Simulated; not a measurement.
# IrO2 (Pa-3): relaxation of cell and atoms with LDA

Aim: the relaxation of cell and atoms of IrO2 with LDA.

All numbers are computed with an electronic-structure code; they aren't measurements. Logs are shortened: lines on timing, memory, paths and dates and some standing lists are left out, and cuts for length are marked.

## (1) The structure

It takes space group Pa-3 (No. 205, cubic). Conventional cell: a = 4.903 Å, b = 4.903 Å, c = 4.903 Å, α = 90.00°, β = 90.00°, γ = 90.00°. Around Ir (site symmetry -3) lie 6 O at 2.01 Å. O (site symmetry 3) is surrounded by 3 Ir at 2.01 Å.

Measurements of this composition are mostly on another form, of space group No. 136.

## (2) Relaxation of cell and atoms, LDA, target pressure 5 GPa, at which the enthalpy is minimised

input.yaml

```yaml
crystal:
  lattice:
    - [4.9033745779, 0.0, 0.0]
    - [0.0, 4.9033745779, 0.0]
    - [0.0, 0.0, 4.9033745779]
  atoms:
    - { symbol: Ir, position: [0.0, 0.0, 0.0] }
    - { symbol: Ir, position: [0.0, 0.5, 0.5] }
    - { symbol: Ir, position: [0.5, 0.0, 0.5] }
    - { symbol: Ir, position: [0.5, 0.5, 0.0] }
    - { symbol: O, position: [0.34986536, 0.34986536, 0.34986536] }
    - { symbol: O, position: [0.65013464, 0.84986536, 0.15013464] }
    - { symbol: O, position: [0.15013464, 0.65013464, 0.84986536] }
    - { symbol: O, position: [0.84986536, 0.15013464, 0.65013464] }
    - { symbol: O, position: [0.65013464, 0.65013464, 0.65013464] }
    - { symbol: O, position: [0.34986536, 0.15013464, 0.84986536] }
    - { symbol: O, position: [0.84986536, 0.34986536, 0.15013464] }
    - { symbol: O, position: [0.15013464, 0.84986536, 0.34986536] }
hamiltonian:
  xc: lda
  pseudopotentials: { kind: paw }
kpoints:
  mp_grid: { grid: [5, 5, 5] }
scf:
  occupations: { method: fermi_dirac, width: 0.05 }
output:
  forces: true
  stress: true
  eigenvalues: true
relax:
  f_tol: 0.01
  max_steps: 40
  cell: { stress_tol: 0.05, p_target: 5.0 }
```

Potentials or basis: built-in PAW.

Started as:

```sh
$ dft run input.yaml --threads 4 --pin off --max-ram 11264MiB --backend cpu --events-out ev --progress --plain --runs-dir out
```

The log of the run:

```text
Warning: RAYON_NUM_THREADS=4 ignored (pool sized by the plan → 4); use --threads N
Engine: dft, aarch64-unknown-linux-gnu
Pseudopotentials: kind: paw
Pseudopotential: Ir, paw, valence charge 17, recommended cutoff 420 eV (normal), Ir.paw
Pseudopotential: O, paw, valence charge 6, recommended cutoff 420 eV (normal), O.paw
Functional definition: SPW92
  exchange = slater_x
  correlation = pw_c
Crystal: 12 atoms, lattice volume = 117.892 Å³
Basis set: ecut = 420 eV, 2325 PW (Γ)
Bands: 70, of which v1, the nominal top of the filled ones, is band 58 counted from 1 (57 counted from 0)
Symmetry: 24 space group operations
Space group: Pa-3 (ITA 205), of the structure as read, at distance tolerance 4.9e-5 Å
k-points: 11 of 125
Non-local potential: Ir, projectors of the file, l = 0: 3, l = 1: 2, l = 2: 2, l = 3: 1
Non-local potential: O, projectors of the file, l = 0: 2, l = 1: 2, l = 2: 1
PAW form: soft (Blöchl's): semilocal exchange-correlation on the pseudo side does not see the compensation charge
PAW frozen core: Ir, regenerated for the run's functional, and the local potential with it (the file was generated under x = pbe(κ = 0.804, μ = 0.2195149727645171), c = pbe(β = 0.06672455060314922))
PAW frozen core: O, regenerated for the run's functional, and the local potential with it (the file was generated under x = pbe(κ = 0.804, μ = 0.2195149727645171), c = pbe(β = 0.06672455060314922))
PAW one-centre angular grid: Ir, 590 points (default); XC on 64 Gauss nodes
PAW one-centre angular grid: O, 110 points (default); XC on 64 Gauss nodes
Initial density: superposition of atomic densities (neutral atoms: chi_scale 0, normalization atom), corrected by the library's trained network
Initial wavefunctions: pseudopotential atomic-orbital guess
Functional: x = slater, c = lda
SCF iter   1: F=—  HF=-51085.548519 eV  |F-HF|=—  |Δ(HF+E_count)|=         —  Δρ=2.31e-2  dr2=5.10e-1  ethr=1.77e-3  ⟨swp⟩=5.4  Hψ=2630  notcnv=0  defer=12
preconditioner: auto → Kerker (q_TF=auto, 2.721 Å⁻¹)  [metal: Δε(μ)=0.043 eV  Ē_g=10.745 eV  σ=0.050 eV  W_gap=0.21  n_scr=32 (ndim 8)  ℏωp=31.3 eV  f_vac=0.000  D(μ)=10.52/eV (n_scr^D=122)]
SCF iter   2: F=—  HF=-51085.455242 eV  |F-HF|=—  |Δ(HF+E_count)|=   9.33e-2  Δρ=9.99e-3  dr2=1.09e-1  ethr=4.40e-4  ⟨swp⟩=2.0  Hψ=986  notcnv=0  defer=18
SCF iter   3: F=—  HF=-51085.431564 eV  |F-HF|=—  |Δ(HF+E_count)|=   2.37e-2  Δρ=1.63e-3  dr2=1.96e-3  ethr=9.39e-5  ⟨swp⟩=2.0  Hψ=1264  notcnv=0  defer=18
SCF iter   4: F=—  HF=-51085.431161 eV  |F-HF|=—  |Δ(HF+E_count)|=   4.03e-4  Δρ=1.93e-4  dr2=3.05e-5  ethr=1.69e-6  ⟨swp⟩=1.8  Hψ=1132  notcnv=0  defer=18
SCF iter   5: F=—  HF=-51085.431176 eV  |F-HF|=—  |Δ(HF+E_count)|=   1.53e-5  Δρ=4.76e-5  dr2=2.00e-6  ethr=2.63e-8  ⟨swp⟩=2.0  Hψ=1211  notcnv=0  defer=18
SCF iter   6: F=-51085.431176 eV  HF=-51085.431176 eV  |F-HF|=4.02e-8  |Δ(HF+E_count)|=   2.18e-7  Δρ=8.16e-6  dr2=8.97e-8  ethr=8.62e-11  ⟨swp⟩=9.1  Hψ=3016  notcnv=0
SCF 1 converged in 6 iterations: F = -51085.431176 eV  dr2 = 8.97e-8
relax step   1: F+E_penalty+E_count = -51085.43117628 eV  Δ(F+E_penalty+E_count) = +0.000e0 eV  max|allowed force component| = 6.347e-2 eV/Å  Δτ_max = 0.0000 Å  P = -15.333 GPa  Ω = 117.892 Å³  (6 SCF iters, dr2 threshold 1.00e-7 eV, accepted)
Crystal: 12 atoms, lattice volume = 110.345 Å³
Basis set: ecut = 420 eV, 2109 PW (Γ)
Initial density: handed on by an earlier stage of this run
Initial wavefunctions: those handed on with the density
iter 1 solved again at ethr=9.20e-5 eV; its pass at ethr=3.10e-3 eV (dr2=1.07e-1 eV) is discarded
SCF iter   1: F=—  HF=-51085.731973 eV  |F-HF|=—  |Δ(HF+E_count)|=         —  Δρ=1.23e-2  dr2=1.05e-1  ethr=9.20e-5  ⟨swp⟩=2.4  Hψ=3035  notcnv=0
preconditioner: auto → Kerker (q_TF=auto, 2.751 Å⁻¹)  [metal: Δε(μ)=0.045 eV  Ē_g=11.536 eV  σ=0.050 eV  W_gap=0.22  n_scr=32 (ndim 8)  ℏωp=32.4 eV  f_vac=0.000  D(μ)=10.05/eV (n_scr^D=122)]
SCF iter   2: F=—  HF=-51085.707113 eV  |F-HF|=—  |Δ(HF+E_count)|=   2.49e-2  Δρ=5.34e-3  dr2=2.12e-2  ethr=9.01e-5  ⟨swp⟩=2.5  Hψ=1259  notcnv=0
SCF iter   3: F=—  HF=-51085.701338 eV  |F-HF|=—  |Δ(HF+E_count)|=   5.78e-3  Δρ=1.16e-3  dr2=1.05e-3  ethr=1.83e-5  ⟨swp⟩=2.0  Hψ=1193  notcnv=0
SCF iter   4: F=—  HF=-51085.701179 eV  |F-HF|=—  |Δ(HF+E_count)|=   1.59e-4  Δρ=1.63e-4  dr2=2.05e-5  ethr=9.02e-7  ⟨swp⟩=2.5  Hψ=1248  notcnv=0
iter 5 did not close the SCF: its close was put off for the readings that it lacked (scf_convergence_deferred on its scf_iter line)
[... 67 lines left out ...]
iter 6 did not close the SCF: its close was put off for the readings that it lacked (scf_convergence_deferred on its scf_iter line)
SCF iter   6: F=-51085.682505 eV  HF=-51085.682505 eV  |F-HF|=2.18e-11  |Δ(HF+E_count)|=  1.46e-11  Δρ=1.52e-9  dr2=1.64e-15  ethr=1.00e-12  ⟨swp⟩=1.0  Hψ=770  notcnv=0
SCF iter   7: F=-51085.682505 eV  HF=-51085.682505 eV  |F-HF|=7.28e-12  |Δ(HF+E_count)|=  7.28e-12  Δρ=5.21e-10  dr2=2.30e-16  ethr=1.00e-12  ⟨swp⟩=1.0  Hψ=1584  notcnv=0
SCF 7 converged in 7 iterations: F = -51085.682505 eV  dr2 = 2.30e-16
relax step   7: F+E_penalty+E_count = -51085.68250528 eV  Δ(F+E_penalty+E_count) = +1.450e-4 eV  max|allowed force component| = 2.888e-5 eV/Å  Δτ_max = 0.0000 Å  P = +4.991 GPa  Ω = 110.892 Å³  stress off target by 9.40e-3 GPa  SCF on the basis re-selected at this cell (its energy is not comparable with the rows above)  (7 SCF iters)
basis re-selected at this cell: Δ(F+E_penalty+E_count) = +1.450e-4 eV, ΔP = -0.010 GPa vs the last step (what re-selecting the basis moved, of the pressure what is left beyond the Pulay correction that the steps carried, after the strain that the cell walked since its last selection, with what the two solves' SCF thresholds leave and, on support functions, any second-order correction that the steps lacked; it is no measure of the basis error at this ecutwfc). This SCF's stress stands 9.40e-3 GPa from its target on what of the cell is left free (relax.cell.stress_tol is 5.00e-2 GPa) and its largest allowed force component is 2.89e-5 eV/Å (relax.f_tol is 1.00e-2 eV/Å): within both
SCF converged after 7 iterations
Free energy (F): -51085.682505 eV
Harris-Foulkes:  -51085.682505 eV  (|F-HF|=7.28e-12)
Internal energy: -51085.603024 eV  (E = F + TS)
E sigma→0 (E₀):  -51085.642764 eV
Entropy (-TS):   -0.079482 eV (-6.623 meV/atom)
Fermi energy:    17.290628 eV
--- Per-component energies (eV) ---
  E_band       = -612.188067
  E_kinetic    = 3892.321580
  E_local      = -7390.211228  (includes V_loc(G=0)·N_el)
  E_nonlocal   = 722.410005
  E_hartree    = 2673.694141
  E_xc         = -1640.165092
  E_vxc        = -1938.220960  (∫ρ·V_xc dr)
  E_paw        = -36990.023298  (= ΣΔE_a)
  E_vpaw       = -1245.896477  (= ΣTr[D̂ρ^β])
  E_aug_tail   = 0.020732  (compensation charges beyond the density's cutoff)
  E_ewald      = -12356.071644
  E_core_change = 2.421781  (= ΣΔE_core)
  E_smearing   = -0.079482  (= −TS)
  E_closure    = -0.000000  (closes the sum)
  Σ components = -51085.682505   (vs F -51085.682505, Δ=0.00e0)
--- Forces (eV/Å), atoms counted from 1 ---
  atom   1  Ir     0.00000000    -0.00000000    -0.00000000
  atom   2  Ir    -0.00000000    -0.00000000    -0.00000000
  atom   3  Ir     0.00000000     0.00000000    -0.00000000
  atom   4  Ir     0.00000000    -0.00000000     0.00000000
  atom   5  O      0.00002888     0.00002888     0.00002888
  atom   6  O     -0.00002888     0.00002888    -0.00002888
  atom   7  O     -0.00002888    -0.00002888     0.00002888
  atom   8  O      0.00002888    -0.00002888    -0.00002888
  atom   9  O     -0.00002888    -0.00002888    -0.00002888
  atom  10  O      0.00002888    -0.00002888     0.00002888
  atom  11  O      0.00002888     0.00002888    -0.00002888
  atom  12  O     -0.00002888     0.00002888     0.00002888
  max |Σ_I F_I| component: 1.62e-17 eV/Å
--- Stress (GPa, compression-positive) ---
        4.990601       0.000000      -0.000000
        0.000000       4.990601      -0.000000
       -0.000000      -0.000000       4.990601
  P = ⅓ Tr σ = 4.9906 GPa (49.906 kbar)
--- Band table (eV; the first three rows and the last of 11) ---
  k-point 0: bands = ["-76.2064", "-76.2030", "-76.2030", "-76.2030", "-33.2121", "-33.2121", "-33.2121", "-33.1655", "-33.1655", "-33.1509", "-33.1509", "-33.1509", "-32.7737", "-32.7586", "-32.7586", "-32.7586", "-4.5222", "-2.8793", "-2.8793", "-2.8793", "-1.8760", "-1.8760", "-1.8760", "-0.9374", "7.5014", "7.5014", "7.5014", "7.9872", "7.9872", "7.9872", "9.0189", "9.0189", "10.5385", "10.5385", "10.5385", "11.1221", "11.1221", "11.1221", "11.1660", "11.1660", "13.2077", "13.2551", "13.2551", "13.2551", "13.7427", "14.5026", "14.5026", "14.5026", "14.8343", "14.8343", "14.8497", "14.8497", "14.8497", "15.2385", "15.2385", "15.2385", "15.9103", "17.4437", "17.4437", "17.4437", "18.7202", "18.7202", "18.7202", "21.9069", "21.9069", "22.1446", "22.2296", "22.2296", "22.2296", "27.3557"]
  k-point 1: bands = ["-76.2061", "-76.2033", "-76.2030", "-76.2030", "-33.2077", "-33.2076", "-33.2073", "-33.1699", "-33.1641", "-33.1552", "-33.1547", "-33.1523", "-32.7725", "-32.7603", "-32.7595", "-32.7594", "-4.3464", "-2.9214", "-2.8052", "-2.7632", "-2.0502", "-1.9367", "-1.9314", "-1.1417", "7.6766", "7.7366", "7.8129", "8.1495", "8.2566", "8.2883", "8.9012", "9.0876", "9.7187", "10.0212", "10.2356", "10.6127", "10.7119", "11.6801", "11.7781", "11.9482", "12.3753", "12.7488", "12.7926", "12.9648", "13.3525", "14.2264", "14.2455", "14.5814", "14.9719", "15.0074", "15.0710", "15.1152", "15.2440", "15.4013", "15.7186", "15.8476", "16.0319", "17.3477", "17.3536", "17.4866", "18.8078", "18.9711", "18.9947", "21.4589", "21.7645", "21.8889", "21.9366", "22.0248", "22.7257", "26.8022"]
  k-point 2: bands = ["-76.2052", "-76.2042", "-76.2030", "-76.2030", "-33.1982", "-33.1975", "-33.1958", "-33.1814", "-33.1641", "-33.1634", "-33.1604", "-33.1559", "-32.7692", "-32.7646", "-32.7607", "-32.7606", "-3.8675", "-3.2648", "-2.6297", "-2.5529", "-2.1943", "-2.0824", "-1.9606", "-1.6049", "8.0301", "8.1850", "8.3499", "8.5058", "8.5721", "8.9929", "9.0979", "9.2652", "9.4177", "9.5192", "9.5646", "9.6768", "10.7696", "10.9550", "11.1399", "11.5418", "12.4703", "12.5201", "12.7265", "12.9005", "13.0488", "13.5775", "14.4049", "14.4183", "15.1643", "15.2313", "15.4410", "15.5460", "15.6596", "15.8413", "15.9580", "16.3044", "16.6154", "17.0553", "17.1068", "17.1769", "19.4127", "19.7010", "19.7833", "20.4356", "21.1023", "21.1995", "21.5510", "21.6501", "24.0921", "25.5987"]
  k-point 10: bands = ["-76.2041", "-76.2038", "-76.2038", "-76.2038", "-33.2084", "-33.2051", "-33.2051", "-33.2025", "-33.1528", "-33.1528", "-33.1487", "-33.1487", "-32.7633", "-32.7624", "-32.7619", "-32.7619", "-3.1037", "-2.9002", "-2.8444", "-2.8444", "-2.1939", "-2.1939", "-2.1205", "-2.0424", "7.8254", "7.8254", "7.8529", "8.0691", "8.4819", "8.4819", "8.5486", "8.5486", "10.6248", "10.9977", "11.2260", "11.2260", "11.5550", "11.5550", "11.9493", "11.9493", "12.2543", "12.5277", "12.5277", "12.7297", "12.8553", "12.8553", "13.0215", "13.3359", "14.2462", "14.2462", "14.7604", "14.7604", "15.2463", "15.3769", "15.4057", "15.4057", "17.7612", "17.8325", "17.8325", "17.9755", "19.1505", "19.4499", "19.4728", "19.4728", "21.6588", "21.6588", "21.9453", "21.9453", "26.2813", "26.8343"]
--- Relaxed structure (5 steps of the walk, 5 accepted, 2 SCFs on fresh bases) ---
  F+E_penalty+E_count = -51085.68250528 eV   max|allowed force component| = 2.888e-5 eV/Å   (the final SCF, on the basis selected at the relaxed cell)
  cell:  # Å, volume = 110.8916 Å³
    - [4.8043302964584065, 3.6030939376244535e-33, -5.135813185032628e-34]
    - [3.6030939376244535e-33, 4.8043302964584065, 0.0]
    - [0.0, 0.0, 4.8043302964584065]
  atoms:
    - { symbol: Ir, position: [1.2898285807772692e-19, 1.2714024581947393e-19, -4.909705330966338e-35] }
    - { symbol: Ir, position: [1.2898285807772728e-19, 0.5, 0.5] }
    - { symbol: Ir, position: [0.5, 1.2714024581947388e-19, 0.5] }
    - { symbol: Ir, position: [0.5, 0.5, 4.091421109138471e-37] }
    - { symbol: O, position: [0.3503013432938136, 0.3503013432938136, 0.3503013432938136] }
    - { symbol: O, position: [0.6496986567061864, 0.8503013432938136, 0.14969865670618648] }
    - { symbol: O, position: [0.14969865670618648, 0.6496986567061864, 0.8503013432938136] }
    - { symbol: O, position: [0.8503013432938136, 0.14969865670618648, 0.6496986567061864] }
    - { symbol: O, position: [0.6496986567061864, 0.6496986567061864, 0.6496986567061864] }
    - { symbol: O, position: [0.3503013432938136, 0.14969865670618648, 0.8503013432938136] }
    - { symbol: O, position: [0.8503013432938136, 0.3503013432938136, 0.14969865670618648] }
    - { symbol: O, position: [0.14969865670618648, 0.8503013432938136, 0.3503013432938136] }
```

Run time: 11 s. Hardware: 4 threads of Arm Neoverse V1, shared host; peak memory 0.5 GiB.

What came out:

```
Free energy                                            : -51085.6825 eV
Relaxed volume                                         : 9.24 Å³/atom
Relaxed cell                                           : a = 4.804 Å, b = 4.804 Å, c = 4.804 Å, α = 90.00°, β = 90.00°, γ = 90.00°
Space group after relaxing (to 0.05 Å)                 : Pa-3 (No. 205)
Energy change on relaxing (the enthalpy is what falls) : -20.9 meV/atom
Ionic steps                                            : 7
Pressure after relaxing                                : 5.0 GPa
Band gap on the k mesh                                 : none (metal or under the smearing width)
```

The path:
| step | energy change (eV) | largest force (eV/Å) | volume (Å³) |
| --- | --- | --- | --- |
| 1 | 0.0000 | 0.1099 | 117.89 |
| 2 | -0.2700 | 0.0416 | 110.35 |
| 3 | -0.2948 | 0.0090 | 111.12 |
| 4 | -0.2934 | 0.0009 | 111.06 |
| 5 | -0.2552 | 0.0004 | 111.06 |
| 6 | -0.2515 | 0.0000 | 110.89 |
| 7 | -0.2513 | 0.0001 | 110.89 |

Final structure:
```cif
data_structure
_symmetry_space_group_name_H-M 'P 1'
_symmetry_Int_Tables_number 1
_cell_length_a 4.8043
_cell_length_b 4.8043
_cell_length_c 4.8043
_cell_angle_alpha 90.000
_cell_angle_beta 90.000
_cell_angle_gamma 90.000
_cell_volume 110.89
loop_
_atom_site_label
_atom_site_type_symbol
_atom_site_fract_x
_atom_site_fract_y
_atom_site_fract_z
_atom_site_occupancy
Ir1 Ir 0.00000 0.00000 0.00000 1
Ir2 Ir 0.00000 0.50000 0.50000 1
Ir3 Ir 0.50000 0.00000 0.50000 1
Ir4 Ir 0.50000 0.50000 0.00000 1
O1 O 0.35030 0.35030 0.35030 1
O2 O 0.64970 0.85030 0.14970 1
O3 O 0.14970 0.64970 0.85030 1
O4 O 0.85030 0.14970 0.64970 1
O5 O 0.64970 0.64970 0.64970 1
O6 O 0.35030 0.14970 0.85030 1
O7 O 0.85030 0.35030 0.14970 1
O8 O 0.14970 0.85030 0.35030 1
```

Caveat: the plane-wave basis is chosen anew once the cell has moved, so the energies of steps on either side of that aren't comparable; the pressure holds a Pulay correction of +1.2 GPa for the finite cutoff; the PAW data sets come from PBE, with cores solved anew for the run's functional, which leaves a small shift of forces and pressure. The run has no spin-orbit coupling, so splittings on Ir are missing.
